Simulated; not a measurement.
# EuMg2Bi2 (P-3m1): further runs

One crystal, EuMg2Bi2, is run at these levels: PBE; tasks: single point.

All numbers are computed with an electronic-structure code; they aren't measurements. Logs are shortened: lines on timing, memory, paths and dates and some standing lists are left out, and cuts for length are marked.

### 1 Starting point

It takes space group P-3m1 (No. 164, trigonal). The conventional cell has a = 4.772 Å, b = 4.772 Å, c = 7.837 Å, α = 90.00°, β = 90.00°, γ = 120.00°. Bi (site symmetry 3m) has 4 Mg at 2.92 to 2.96 Å as nearest neighbours. Around Eu (site symmetry -3m) lie 6 Bi at 3.38 Å. Mg (site symmetry 3m) has 4 Bi at 2.92 to 2.96 Å as nearest neighbours.

### 2 Single point, PBE

input.yaml

```yaml
crystal:
  lattice:
    - [4.7716, 0.0, 0.0]
    - [-2.3858, 4.1323268167, 0.0]
    - [0.0, 0.0, 7.8365]
  atoms:
    - { symbol: Bi, position: [0.3333333333, 0.6666666667, 0.75008] }
    - { symbol: Bi, position: [0.6666666667, 0.3333333333, 0.24992] }
    - { symbol: Eu, position: [0.0, 0.0, 0.0] }
    - { symbol: Mg, position: [0.3333333333, 0.6666666667, 0.3724] }
    - { symbol: Mg, position: [0.6666666667, 0.3333333333, 0.6276] }
hamiltonian:
  xc: pbe
  pseudopotentials: { kind: paw }
kpoints:
  mp_grid: { grid: [7, 7, 4] }
scf:
  occupations: { method: fermi_dirac, width: 0.05 }
output:
  forces: true
  stress: true
  eigenvalues: true
  write_density: true
  write_potential: true
  elf: true
  volumetric_format: npy
```

Potentials or basis: built-in PAW.

The run is started by

```console
> dft run input.yaml --threads 2 --pin off --max-ram 5632MiB --backend cpu --events-out ev --progress --plain --runs-dir out
```

The log of the run:

```text
Warning: RAYON_NUM_THREADS=2 ignored (pool sized by the plan → 2); use --threads N
Engine: dft, aarch64-unknown-linux-gnu
Pseudopotentials: kind: paw
Pseudopotential: Bi, paw, valence charge 15, recommended cutoff 420 eV (normal), Bi.paw
Pseudopotential: Eu, paw, valence charge 17, recommended cutoff 420 eV (normal), Eu.paw
Pseudopotential: Mg, paw, valence charge 10, recommended cutoff 420 eV (normal), Mg.paw
Functional definition: PBE
  parameter kappa = 0.804
  parameter beta = 0.06672455060314922
  exchange = pbe_x(kappa = kappa, mu = beta*pi^2/3)
  correlation = pbe_c(beta = beta)
Crystal: 5 atoms, lattice volume = 154.519 Å³
Basis set: ecut = 420 eV, 3009 PW (Γ), exchange–correlation on 64×64×108 points (8 copies of the dense FFT grid, shifted against one another)
Bands: 41, of which v1, the nominal top of the filled ones, is band 34 counted from 1 (33 counted from 0)
Symmetry: 12 space group operations
Space group: P-3m1 (ITA 164), of the structure as read, at distance tolerance 5.4e-5 Å
k-points: 28 of 196
Non-local potential: Bi, projectors of the file, l = 0: 2, l = 1: 2, l = 2: 2, l = 3: 2
Non-local potential: Eu, projectors of the file, l = 0: 3, l = 1: 2, l = 2: 2, l = 3: 3
Non-local potential: Mg, projectors of the file, l = 0: 3, l = 1: 2, l = 2: 1
PAW form: soft (Blöchl's): semilocal exchange-correlation on the pseudo side does not see the compensation charge
PAW one-centre angular grid: Bi, 590 points (default); XC on 64 Gauss nodes
PAW one-centre angular grid: Eu, 590 points (default); XC on 64 Gauss nodes
PAW one-centre angular grid: Mg, 110 points (default); XC on 64 Gauss nodes
Initial density: superposition of atomic densities (neutral atoms: chi_scale 0, normalization atom), corrected by the library's trained network
Initial wavefunctions: pseudopotential atomic-orbital guess
Functional: x = pbe(κ = 0.804, μ = 0.2195149727645171), c = pbe(β = 0.06672455060314922)
SCF iter   1: F=—  HF=-37402.628106 eV  |F-HF|=—  |Δ(HF+E_count)|=         —  Δρ=1.00e-2  dr2=1.72e-1  ethr=1.77e-3  ⟨swp⟩=7.1  Hψ=4783  notcnv=0
preconditioner: auto → LDOS  [metal: Δε(μ)=0.001 eV  Ē_g=4.161 eV  σ=0.050 eV  W_gap=0.00  n_scr=34 (ndim 8)  ℏωp=14.3 eV  f_vac=0.024  D(μ)=62.97/eV (n_scr^D=1676)  β→1.0]
SCF iter   2: F=—  HF=-37402.673999 eV  |F-HF|=—  |Δ(HF+E_count)|=   4.59e-2  Δρ=3.86e-2  dr2=6.97e-1  ethr=2.57e-4  ⟨swp⟩=2.0  Hψ=1470  notcnv=0  recentre
SCF iter   3: F=—  HF=-37402.638209 eV  |F-HF|=—  |Δ(HF+E_count)|=   3.58e-2  Δρ=2.00e-2  dr2=2.81e-1  ethr=2.57e-4  ⟨swp⟩=2.1  Hψ=1239  notcnv=0
SCF iter   4: F=—  HF=-37402.629521 eV  |F-HF|=—  |Δ(HF+E_count)|=   8.69e-3  Δρ=1.08e-2  dr2=1.46e-1  ethr=2.57e-4  ⟨swp⟩=1.0  Hψ=1148  notcnv=0
SCF iter   5: F=—  HF=-37402.627877 eV  |F-HF|=—  |Δ(HF+E_count)|=   1.64e-3  Δρ=8.14e-3  dr2=1.10e-1  ethr=2.17e-4  ⟨swp⟩=1.0  Hψ=1148  notcnv=0
SCF iter   6: F=—  HF=-37402.625443 eV  |F-HF|=—  |Δ(HF+E_count)|=   2.43e-3  Δρ=3.70e-3  dr2=1.56e-2  ethr=1.65e-4  ⟨swp⟩=1.6  Hψ=1167  notcnv=0
SCF iter   7: F=—  HF=-37402.631346 eV  |F-HF|=—  |Δ(HF+E_count)|=   5.90e-3  Δρ=4.09e-3  dr2=2.03e-2  ethr=2.33e-5  ⟨swp⟩=1.1  Hψ=1150  notcnv=0
SCF iter   8: F=—  HF=-37402.635137 eV  |F-HF|=—  |Δ(HF+E_count)|=   3.79e-3  Δρ=3.47e-3  dr2=1.09e-2  ethr=2.33e-5  ⟨swp⟩=1.0  Hψ=1148  notcnv=0
SCF iter   9: F=—  HF=-37402.637766 eV  |F-HF|=—  |Δ(HF+E_count)|=   2.63e-3  Δρ=4.33e-3  dr2=1.69e-2  ethr=1.63e-5  ⟨swp⟩=1.0  Hψ=1148  notcnv=0
SCF iter  10: F=—  HF=-37402.638777 eV  |F-HF|=—  |Δ(HF+E_count)|=   1.01e-3  Δρ=5.42e-3  dr2=3.54e-2  ethr=1.63e-5  ⟨swp⟩=1.0  Hψ=1172  notcnv=0
SCF iter  11: F=—  HF=-37402.640500 eV  |F-HF|=—  |Δ(HF+E_count)|=   1.72e-3  Δρ=4.81e-3  dr2=2.50e-2  ethr=1.63e-5  ⟨swp⟩=1.0  Hψ=1244  notcnv=0
SCF iter  12: F=—  HF=-37402.650966 eV  |F-HF|=—  |Δ(HF+E_count)|=   1.05e-2  Δρ=8.79e-3  dr2=8.83e-2  ethr=1.63e-5  ⟨swp⟩=2.0  Hψ=1343  notcnv=0  recentre
SCF iter  13: F=—  HF=-37402.646142 eV  |F-HF|=—  |Δ(HF+E_count)|=   4.82e-3  Δρ=4.81e-3  dr2=2.69e-2  ethr=1.63e-5  ⟨swp⟩=2.0  Hψ=1500  notcnv=0
SCF iter  14: F=—  HF=-37402.645933 eV  |F-HF|=—  |Δ(HF+E_count)|=   2.09e-4  Δρ=3.74e-3  dr2=7.52e-3  ethr=1.63e-5  ⟨swp⟩=1.0  Hψ=1149  notcnv=0
SCF iter  15: F=—  HF=-37402.643925 eV  |F-HF|=—  |Δ(HF+E_count)|=   2.01e-3  Δρ=9.82e-3  dr2=4.36e-2  ethr=1.12e-5  ⟨swp⟩=1.4  Hψ=1164  notcnv=0  recentre
SCF iter  16: F=—  HF=-37402.639928 eV  |F-HF|=—  |Δ(HF+E_count)|=   4.00e-3  Δρ=2.94e-3  dr2=2.38e-3  ethr=1.12e-5  ⟨swp⟩=2.4  Hψ=1791  notcnv=0
SCF iter  17: F=—  HF=-37402.643017 eV  |F-HF|=—  |Δ(HF+E_count)|=   3.09e-3  Δρ=5.17e-3  dr2=2.49e-2  ethr=3.56e-6  ⟨swp⟩=2.0  Hψ=1937  notcnv=0  recentre
SCF iter  18: F=—  HF=-37402.642133 eV  |F-HF|=—  |Δ(HF+E_count)|=   8.84e-4  Δρ=3.46e-3  dr2=6.06e-3  ethr=3.56e-6  ⟨swp⟩=2.0  Hψ=1763  notcnv=0
SCF iter  19: F=—  HF=-37402.641577 eV  |F-HF|=—  |Δ(HF+E_count)|=   5.56e-4  Δρ=3.10e-3  dr2=3.59e-3  ethr=3.56e-6  ⟨swp⟩=1.0  Hψ=1204  notcnv=0
SCF iter  20: F=—  HF=-37402.640931 eV  |F-HF|=—  |Δ(HF+E_count)|=   6.45e-4  Δρ=3.26e-3  dr2=5.10e-3  ethr=3.56e-6  ⟨swp⟩=1.0  Hψ=1148  notcnv=0
SCF iter  21: F=—  HF=-37402.643011 eV  |F-HF|=—  |Δ(HF+E_count)|=   2.08e-3  Δρ=2.91e-3  dr2=1.79e-3  ethr=3.56e-6  ⟨swp⟩=1.0  Hψ=1148  notcnv=0
SCF iter  22: F=—  HF=-37402.646837 eV  |F-HF|=—  |Δ(HF+E_count)|=   3.83e-3  Δρ=3.10e-3  dr2=2.25e-3  ethr=2.68e-6  ⟨swp⟩=1.0  Hψ=1172  notcnv=0
SCF iter  23: F=—  HF=-37402.653630 eV  |F-HF|=—  |Δ(HF+E_count)|=   6.79e-3  Δρ=4.93e-3  dr2=2.06e-2  ethr=2.68e-6  ⟨swp⟩=2.0  Hψ=1341  notcnv=0
SCF iter  24: F=—  HF=-37402.658155 eV  |F-HF|=—  |Δ(HF+E_count)|=   4.52e-3  Δρ=3.28e-3  dr2=3.16e-3  ethr=2.68e-6  ⟨swp⟩=2.0  Hψ=1573  notcnv=0
SCF iter  25: F=—  HF=-37402.647312 eV  |F-HF|=—  |Δ(HF+E_count)|=   1.08e-2  Δρ=9.99e-3  dr2=4.86e-2  ethr=2.68e-6  ⟨swp⟩=2.0  Hψ=1919  notcnv=0  recentre
SCF iter  26: F=—  HF=-37402.665398 eV  |F-HF|=—  |Δ(HF+E_count)|=   1.81e-2  Δρ=5.21e-3  dr2=1.82e-2  ethr=2.68e-6  ⟨swp⟩=2.0  Hψ=2000  notcnv=0
SCF iter  27: F=—  HF=-37402.670286 eV  |F-HF|=—  |Δ(HF+E_count)|=   4.89e-3  Δρ=2.61e-3  dr2=3.42e-3  ethr=2.68e-6  ⟨swp⟩=2.0  Hψ=2026  notcnv=0
SCF iter  28: F=—  HF=-37402.681799 eV  |F-HF|=—  |Δ(HF+E_count)|=   1.15e-2  Δρ=2.70e-3  dr2=3.23e-3  ethr=2.68e-6  ⟨swp⟩=2.0  Hψ=1926  notcnv=0
SCF iter  29: F=—  HF=-37402.683333 eV  |F-HF|=—  |Δ(HF+E_count)|=   1.53e-3  Δρ=1.93e-3  dr2=2.10e-3  ethr=2.68e-6  ⟨swp⟩=1.3  Hψ=1189  notcnv=0
SCF iter  30: F=—  HF=-37402.674459 eV  |F-HF|=—  |Δ(HF+E_count)|=   8.87e-3  Δρ=2.99e-3  dr2=2.67e-3  ethr=2.68e-6  ⟨swp⟩=2.0  Hψ=1915  notcnv=0  recentre
SCF iter  31: F=—  HF=-37402.688351 eV  |F-HF|=—  |Δ(HF+E_count)|=   1.39e-2  Δρ=2.40e-3  dr2=2.19e-3  ethr=2.68e-6  ⟨swp⟩=2.1  Hψ=1620  notcnv=0
SCF iter  32: F=—  HF=-37402.680797 eV  |F-HF|=—  |Δ(HF+E_count)|=   7.55e-3  Δρ=3.68e-3  dr2=1.07e-2  ethr=1.49e-6  ⟨swp⟩=4.2  Hψ=5724  notcnv=0
Mixer restart at iter 32: flushing history
iteration 32: the SCF's residuals had fallen too slowly under its mixing. It goes on by minimising its free energy, and can end on another state than longer mixing would; under `scf.algorithm: density_mixing` no SCF does so, but by `scf.convergence.dm_fallback`
SCF iter  33: F=—  HF=-37402.747192 eV  |F-HF|=—  |Δ(HF+E_count)|=   6.64e-2  Δρ=1.91e-3  dr2=1.65e-3  ethr=1.49e-6  ⟨swp⟩=4.5  Hψ=8326  notcnv=0
SCF iter  34: F=—  HF=-37402.746988 eV  |F-HF|=—  |Δ(HF+E_count)|=   2.03e-4  Δρ=6.17e-4  dr2=2.11e-4  ethr=1.49e-6  ⟨swp⟩=5.2  Hψ=5859  notcnv=0
SCF iter  35: F=—  HF=-37402.747018 eV  |F-HF|=—  |Δ(HF+E_count)|=   2.97e-5  Δρ=1.21e-4  dr2=8.72e-6  ethr=3.16e-7  ⟨swp⟩=4.0  Hψ=4785  notcnv=0
SCF iter  36: F=—  HF=-37402.747016 eV  |F-HF|=—  |Δ(HF+E_count)|=   1.91e-6  Δρ=1.32e-5  dr2=1.77e-7  ethr=1.30e-8  ⟨swp⟩=1.0  Hψ=2408  notcnv=0
SCF iter  37: F=-37402.747016 eV  HF=-37402.747016 eV  |F-HF|=1.01e-9  |Δ(HF+E_count)|=   1.27e-8  Δρ=8.80e-7  dr2=1.17e-9  ethr=1.49e-10  ⟨swp⟩=8.5  Hψ=8856  notcnv=0
SCF iter  38: F=-37402.747016 eV  HF=-37402.747016 eV  |F-HF|=1.02e-9  |Δ(HF+E_count)|=  1.46e-11  Δρ=8.80e-7  dr2=1.17e-9  ethr=1.75e-12  ⟨swp⟩=6.5  Hψ=9261  notcnv=0
SCF 1 converged in 38 iterations: F = -37402.747016 eV  dr2 = 1.17e-9
SCF converged after 38 iterations
Free energy (F): -37402.747016 eV
Harris-Foulkes:  -37402.747016 eV  (|F-HF|=1.02e-9)
Internal energy: -37402.575157 eV  (E = F + TS)
E sigma→0 (E₀):  -37402.661087 eV
Entropy (-TS):   -0.171859 eV (-34.372 meV/atom)
Fermi energy:    9.121649 eV
--- Per-component energies (eV) ---
  E_band       = -960.463319
  E_kinetic    = 1116.472681
  E_local      = -8633.651500  (includes V_loc(G=0)·N_el)
  E_nonlocal   = 1768.558988
  E_hartree    = 3096.181365
  E_xc         = -538.585359
  E_vxc        = -567.788988  (∫ρ·V_xc dr)
  E_paw        = -28290.136766  (= ΣΔE_a)
  E_vpaw       = -836.416698  (= ΣTr[D̂ρ^β])
  E_aug_tail   = -0.000880  (compensation charges beyond the density's cutoff)
  E_ewald      = -5921.413687
  E_smearing   = -0.171859  (= −TS)
  E_closure    = 0.000000  (closes the sum)
  Σ components = -37402.747016   (vs F -37402.747016, Δ=0.00e0)
--- Forces (eV/Å), atoms counted from 1 ---
  atom   1  Bi     0.00000000     0.00000000     0.32110531
  atom   2  Bi     0.00000000     0.00000000    -0.32110531
  atom   3  Eu     0.00000000     0.00000000     0.00000000
  atom   4  Mg    -0.00000000     0.00000000    -0.09118165
  atom   5  Mg     0.00000000    -0.00000000     0.09118165
  max |Σ_I F_I| component: 4.63e-18 eV/Å
--- Stress (GPa, compression-positive) ---
        0.462976       0.000000       0.000000
        0.000000       0.462976      -0.000000
        0.000000       0.000000      -0.392362
  P = ⅓ Tr σ = 0.1779 GPa (1.779 kbar)
--- Band table (eV; the first three rows and the last of 28) ---
  k-point 0: bands = ["-67.8541", "-67.8536", "-34.6113", "-34.6113", "-34.6081", "-34.6081", "-34.6057", "-34.6024", "-32.1518", "-13.6004", "-13.6004", "-13.5930", "-13.5930", "-13.5772", "-13.5771", "-13.5544", "-13.5544", "-13.5521", "-13.5521", "-11.1672", "-11.1107", "-11.1107", "-2.6123", "-1.9110", "4.1921", "7.0889", "7.0889", "8.1009", "8.1009", "8.1507", "8.8758", "8.9689", "9.0708", "9.2551", "9.2558", "9.2558", "9.3709", "9.3709", "9.7799", "10.2384", "10.5660"]
  k-point 1: bands = ["-67.8541", "-67.8535", "-34.6113", "-34.6113", "-34.6081", "-34.6081", "-34.6057", "-34.6024", "-32.1518", "-13.6018", "-13.6018", "-13.5916", "-13.5916", "-13.5774", "-13.5769", "-13.5544", "-13.5544", "-13.5520", "-13.5520", "-11.1673", "-11.1107", "-11.1107", "-2.5248", "-2.0299", "4.5266", "6.9609", "7.1914", "7.1914", "7.9296", "7.9296", "8.9860", "9.0708", "9.1345", "9.1860", "9.1860", "9.3651", "9.3651", "9.5659", "9.9218", "10.4937", "10.4937"]
  k-point 2: bands = ["-67.8541", "-67.8536", "-34.6113", "-34.6113", "-34.6081", "-34.6081", "-34.6057", "-34.6024", "-32.1518", "-13.6028", "-13.6028", "-13.5905", "-13.5905", "-13.5775", "-13.5768", "-13.5545", "-13.5545", "-13.5520", "-13.5520", "-11.1675", "-11.1107", "-11.1107", "-2.3271", "-2.2582", "5.1626", "5.9345", "7.3779", "7.3779", "7.6748", "7.6748", "8.9972", "9.0708", "9.1367", "9.1367", "9.3066", "9.3219", "9.3657", "9.3657", "10.2382", "10.4148", "10.4148"]
  k-point 27: bands = ["-67.8539", "-67.8538", "-34.6118", "-34.6108", "-34.6102", "-34.6077", "-34.6035", "-34.6031", "-32.1503", "-13.6015", "-13.5969", "-13.5948", "-13.5889", "-13.5729", "-13.5726", "-13.5536", "-13.5532", "-13.5521", "-13.5513", "-11.1697", "-11.1491", "-11.1330", "-1.9041", "-1.8213", "4.6355", "4.6484", "5.8065", "5.9502", "6.8351", "7.0655", "8.9797", "8.9814", "9.0179", "9.0365", "9.3543", "9.3649", "9.3704", "9.9860", "10.0587", "11.4135", "11.5589"]
```

Wall time 58 s (2 threads of Arm Neoverse V2, shared host); peak memory 0.72 GiB.

Results:

```
Free energy            : -37402.7470 eV
Pressure               : 0.2 GPa
Largest force          : 0.321 eV/Å
Band gap on the k mesh : none (metal or under the smearing width)
```

Forces in eV/Å, atoms in the order of the input:
```
Bi   0.000  0.000  0.321
Bi   0.000  0.000 -0.321
Eu   0.000  0.000  0.000
Mg   0.000  0.000 -0.091
Mg   0.000  0.000  0.091
```

Stress tensor (GPa, compression positive):
```
 0.46  0.00  0.00
 0.00  0.46  0.00
 0.00  0.00 -0.39
```

Levels at points of the mesh, in eV from the Fermi level:
```tsv
k point	band 30	band 31	band 32	band 33	band 34	band 35	band 36	band 37	band 38	band 39
(0.00, 0.00, 0.00)	-0.97	-0.25	-0.15	-0.05	0.13	0.13	0.13	0.25	0.25	0.66
(0.00, 0.00, -0.50)	-1.45	-0.12	-0.05	0.02	0.02	0.18	0.20	0.24	0.24	1.12
```

Caveat: spin-orbit coupling is left out, which moves the levels of the heavy elements; without U or exact exchange the f levels are misplaced, which can close gaps and shift moments and volumes.

### 3 Single point, PBE, collinear spin, ferromagnetic start

input.yaml, as its differences from that of step 2:

```diff
@@ -8,3 +8,3 @@
     - { symbol: Bi, position: [0.6666666667, 0.3333333333, 0.24992] }
-    - { symbol: Eu, position: [0.0, 0.0, 0.0] }
+    - { symbol: Eu, position: [0.0, 0.0, 0.0], spin: 7.0 }
     - { symbol: Mg, position: [0.3333333333, 0.6666666667, 0.3724] }
@@ -14,2 +14,4 @@
   pseudopotentials: { kind: paw }
+magnetization:
+  spin_polarized: true
 kpoints:
```

Potentials or basis: built-in PAW.

The run is started by

```console
> dft run input.yaml --threads 2 --pin off --max-ram 5632MiB --backend cpu --events-out ev --progress --plain --runs-dir out
```

It took 21 s on 2 threads of Arm Neoverse V2, shared host; peak memory 0.62 GiB.

It converged, with:

```yaml
Free_energy: -37410.0485 eV
Pressure: 1.1 GPa
Largest_force: 0.175 eV/Å
Band_gap_on_the_k_mesh: none (metal or under the smearing width)
Net_moment: 7.00 μB per cell
Absolute_moment: 7.19 μB per cell
Site_moments: Bi -0.02; Eu +6.89; Mg -0.01 μB
```

Forces on the atoms (eV/Å):
```
Bi   0.000  0.000  0.175
Bi   0.000  0.000 -0.175
Eu   0.000  0.000  0.000
Mg   0.000  0.000 -0.025
Mg   0.000  0.000  0.025
```

Stress tensor (GPa, compression positive):
```
1.28 0.00 0.00
0.00 1.28 0.00
0.00 0.00 0.88
```

Levels at points of the mesh, in eV from the Fermi level:
Spin up:
```tsv
k point	band 34	band 35	band 36	band 37	band 38	band 39	band 40	band 41
(0.00, 0.00, 0.00)	-0.30	-0.12	0.00	0.04	0.04	0.53	1.18	1.50
(0.00, 0.00, -0.50)	-0.30	-0.29	-0.14	-0.14	0.32	1.20	1.35	1.35
```
Spin down:
| k point | band 27 | band 28 | band 29 | band 30 | band 31 | band 32 | band 33 | band 34 |
| --- | --- | --- | --- | --- | --- | --- | --- | --- |
| (0.00, 0.00, 0.00) | -1.78 | -0.67 | -0.67 | -0.64 | 0.06 | 0.43 | 1.72 | 2.10 |
| (0.00, 0.00, -0.50) | -1.46 | -1.46 | -1.19 | -1.19 | 0.49 | 1.24 | 1.89 | 1.89 |

Caveat: spin-orbit coupling is left out, which moves the levels of the heavy elements; without U or exact exchange the f levels are misplaced, which can close gaps and shift moments and volumes.

### 4 Single point, PBE, collinear spin, random start

input.yaml, as its differences from that of step 3:

```diff
@@ -8,3 +8,3 @@
     - { symbol: Bi, position: [0.6666666667, 0.3333333333, 0.24992] }
-    - { symbol: Eu, position: [0.0, 0.0, 0.0], spin: 7.0 }
+    - { symbol: Eu, position: [0.0, 0.0, 0.0], spin: 2.24 }
     - { symbol: Mg, position: [0.3333333333, 0.6666666667, 0.3724] }
```

The run is started by

```console
> dft run input.yaml --threads 2 --pin off --max-ram 5632MiB --backend cpu --events-out ev --progress --plain --runs-dir out
```

Wall time 22 s (2 threads of Arm Neoverse V2, shared host); peak memory 0.61 GiB.

Results (log left out):

```yaml
Free_energy: -37410.0485 eV
Pressure: 1.1 GPa
Largest_force: 0.175 eV/Å
Band_gap_on_the_k_mesh: none (metal or under the smearing width)
Net_moment: 7.00 μB per cell
Absolute_moment: 7.19 μB per cell
Site_moments: Bi -0.02; Eu +6.89; Mg -0.01 μB
```

Forces in eV/Å, atoms in the order of the input:
```
Bi   0.000  0.000  0.175
Bi   0.000  0.000 -0.175
Eu   0.000  0.000  0.000
Mg   0.000  0.000 -0.025
Mg   0.000  0.000  0.025
```

Stress tensor (GPa, compression positive):
```
1.28 0.00 0.00
0.00 1.28 0.00
0.00 0.00 0.88
```

Levels at points of the mesh, in eV from the Fermi level:
Spin up:
```
            k point  band 35  band 36  band 37  band 38  band 39  band 40
 (0.00, 0.00, 0.00)    -0.12     0.00     0.04     0.04     0.53     1.18
(0.00, 0.00, -0.50)    -0.29    -0.14    -0.14     0.32     1.20     1.35
```
Spin down:
```tsv
k point	band 26	band 27	band 28	band 29	band 30	band 31	band 32	band 33	band 34	band 35
(0.00, 0.00, 0.00)	-1.78	-1.78	-0.67	-0.67	-0.64	0.06	0.43	1.72	2.10	2.10
(0.00, 0.00, -0.50)	-2.87	-1.46	-1.46	-1.19	-1.19	0.49	1.24	1.89	1.89	3.31
```

Caveat: spin-orbit coupling is left out, which moves the levels of the heavy elements; without U or exact exchange the f levels are misplaced, which can close gaps and shift moments and volumes. The state reached can hang on the start; a lower one may exist.

### 5 Summary

```tsv
spin	gap on the mesh (eV)	pressure (GPa)	moment (μB)	largest force (eV/Å)
off	none	0.2	-	0.32
collinear, ferromagnetic start	none	1.1	7.00	0.17
collinear, random start	none	1.1	7.00	0.17
```

Alike in all rows: task single point; level PBE; potentials or basis built-in PAW; cell as given; k mesh 7 × 7 × 4; cutoff (eV) 420; smearing fermi-dirac 0.05 eV.

Every run on the cell as given and a fine mesh finds a metal.

Caveats: spin-orbit coupling is left out, which moves the levels of the heavy elements; without U or exact exchange the f levels are misplaced, which can close gaps and shift moments and volumes.

Total energies depend on the potentials used, so only differences within one code and one set of settings carry meaning.
